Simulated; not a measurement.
Wanted: an ASE script for a run.

```
Task                : equation of state
Functional          : BLYP
Potentials or basis : JTH PAW
Cutoff              : 1800 eV
Density cutoff      : 7200 eV
k mesh              : 9 × 9 × 8
Occupations         : cold, width 0.05 eV
Spin                : no spin polarisation
Driver              : calculator
Eos                 : birch
```

The structure of NbRu lies in NbRu.xyz:

```xyz
2
Lattice="3.0000000000 0.0000000000 0.0000000000 0.0000000000 3.0000000000 0.0000000000 0.0000000000 0.0000000000 3.3800000000" Properties=species:S:1:pos:R:3 pbc="T T T"
Ru     1.5000000000      1.5000000000      1.6900000000
Nb     0.0000000000      0.0000000000      0.0000000000
```

The input as run:

run.py

```python
import json

import ase.io
import numpy as np
from ase.calculators.calculator import CalculationFailed, Calculator
from ase.stress import full_3x3_to_voigt_6_stress
from ase.units import GPa
from ase.eos import EquationOfState

import dft as az

class DftCalculator(Calculator):
    implemented_properties = ["energy", "free_energy", "forces", "stress", "magmom"]

    def calculate(self, atoms, properties, system_changes):
        super().calculate(atoms, properties, system_changes)
        structure = atoms.copy()
        structure.set_constraint()
        structure.set_momenta(None)
        structure.set_masses(None)
        outcome = (
            az.Crystal.from_ase(structure)
            .calculation()
            .basis(xc_grid=2)
            .kpoints(9, 9, 8)
            .functional("blyp")
            .pseudopotentials(kind="paw", source="jth")
            .scf(tolerance=2e-10)
            .occupations(method="cold", width=0.05)
            .forces()
            .stress()
            .run(threads=2)
        )
        if not outcome.report["converged"]:
            raise CalculationFailed("SCF not converged")
        report = outcome.report
        self.results = {
            "free_energy": report["lagrangian_ev"],
            "energy": report["lagrangian_ev"],
            "forces": np.array(report["forces_ev_ang"]),
            "stress": -GPa * full_3x3_to_voigt_6_stress(report["stress_gpa"]),
            "magmom": report["magnetization_mub"],
        }

np.set_printoptions(precision=5, suppress=True, linewidth=110)
atoms = ase.io.read("NbRu.xyz")
atoms.calc = DftCalculator()
cell = atoms.cell.copy()
volumes, energies = [], []
for x in (0.94, 0.96, 0.98, 1.0, 1.02, 1.04, 1.06):
    atoms.set_cell(cell * x ** (1 / 3), scale_atoms=True)
    volumes.append(atoms.get_volume() / len(atoms))
    energies.append(atoms.get_potential_energy() / len(atoms))
    print(f"x {x:.2f}  V = {volumes[-1]:.4f} A^3/atom  E = {energies[-1]:.6f} eV/atom  P = {-atoms.get_stress()[:3].mean() / GPa:.3f} GPa")
v0, e0, b0 = EquationOfState(volumes, energies, eos="birch").fit()
print(f"V0 = {v0:.4f} A^3/atom, E0 = {e0:.6f} eV/atom, B0 = {b0 / GPa:.2f} GPa")
```

Potentials or basis: JTH PAW.

Launch:

```bash
$ python run.py
```

It gave:

| Item | Value |
| --- | --- |
| Equilibrium volume | 16.64 Å³/atom (rough: see the caveat) |
| Bulk modulus at fixed shape and positions | 206 GPa (rough) |

Caveat: the potentials were made for another functional, which shifts forces and pressure; the minimum lies near or beyond the end of the volumes run; the cell was scaled at fixed shape and fractional positions, which overstates the stiffness of a crystal with free parameters, most of all of layers and chains.

It took 73 s on 2 threads of Arm Neoverse V1, with other jobs on the host, peak memory 0.76 GiB.
